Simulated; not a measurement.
# Mn on a Ga site in GaN

Method: DFT LDA, scalar-relativistic, plane waves, PAW. Settings: 420 eV cutoff, 2×2×2 k-mesh, shifted by half a step, Gaussian smearing of 0.01 eV, collinear spin.

Host crystal, relaxed:

```cif
data_structure
_symmetry_space_group_name_H-M 'P 1'
_symmetry_Int_Tables_number 1
_cell_length_a 3.1518
_cell_length_b 3.1518
_cell_length_c 5.1385
_cell_angle_alpha 90.000
_cell_angle_beta 90.000
_cell_angle_gamma 120.000
_cell_volume 44.21
loop_
_atom_site_label
_atom_site_type_symbol
_atom_site_fract_x
_atom_site_fract_y
_atom_site_fract_z
_atom_site_occupancy
Ga1 Ga 0.66667 0.33333 0.49930 1
Ga2 Ga 0.33333 0.66667 0.99930 1
N1 N 0.66667 0.33333 0.87570 1
N2 N 0.33333 0.66667 0.37570 1
```

Supercell of 36 atoms, rows in host cell vectors: 1 -1 1; 1 2 1; -2 -1 1. Atoms relax at the host's cell from a start displaced at random by 0.06 Å near the defect, so other minima may exist. The cell is small, so energies carry finite-size errors of tenths of an eV. The host's Kohn–Sham gap is 2.13 eV. Charged cells are corrected for image charges with the computed static dielectric tensor (mean 10.0) and aligned with the host's potential at far atoms (alignment terms reach 0.12 eV). No band-filling term is added, and the Fermi level counts from the host's valence band top.

Defect: Mn on a Ga site at (0.667, 0.333, 0.499) of the host cell.

Question: Does the neutral defect carry a moment, and how do its surroundings relax?

Answer: It changes the cell's moment by 4.00 μB. The nearest neighbours before are 4 N at 1.93 Å; after relaxation the atoms near the site are 3 N at 1.93 Å, 1 N at 1.96 Å; the largest move is 0.04 Å.

Question: Charges 0, -1 were computed. Which is stable where in the gap?

Answer: Among the charges computed the stable one is 0 at the valence band top, changing to -1 at 1.73 eV. In charge 0 the cell has partly filled bands: a level of the defect may be part filled, the carrier may sit in the host's bands, or levels may cross between the k points, so transitions that involve it are doubtful. Levels between neighbouring charges: (0/-1) 1.73 eV.

Cost: 3 runs of about 46 core-minutes in all, on AMD EPYC (Zen 3) (shared hosts).